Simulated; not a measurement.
# SiO₂: energy along a strain

SiO₂, R32, a = 7.957 Å, c = 7.849 Å. This isn't the usual stable structure of the compound. The program: r2SCAN, PAW, 500 eV, Γ-centred 6×6×6 mesh on 9 atoms, Gaussian smearing 0.05 eV; no spin polarisation. Cell vectors (Å): 3.978 2.297 2.616; -3.978 2.297 2.616; 0.000 -4.594 2.616. The cell is strained by x per cent times the pattern (0 1 0 0 0 0) in the order xx yy zz yz xz xy (engineering shears), with fractional coordinates held. y is the free energy over the start, V0 = 15.939 Å³/atom.

```
x (%) y (meV/atom)
-4.00             ?
-2.00          6.43
 0.00          0.00
 1.00          1.50
 3.00         13.04
 4.00         22.74
```

Question: Fit y = c2 x² + c3 x³ to the other rows, get the stiffness along the pattern, and predict the missing energy.

Answer: Least squares on the rows shown. y = 1.5436 x² − 0.030743 x³. The clamped-ion stiffness p·C·p = 2 × 15.44 eV × 160.2 / 15.939 Å³ = 310 GPa, which is C22 in these axes. At x = -4.00 the fit asked for gives 26.67 meV/atom. The run gave 26.77 meV/atom, so the fit is 0.10 meV/atom too low, a small miss on the scale of the series. The form still works here, 33 % of the fitted range beyond its end.

Time and hardware: 6 of the runs behind this (r2SCAN single point; inputs of 9 atoms) took 7.3 to 40 s of wall time each (median 28 s), on 2 threads of AMD EPYC 9R45 (Zen 5) or Arm Neoverse V2. The hosts were shared with other jobs. The program was a development build.
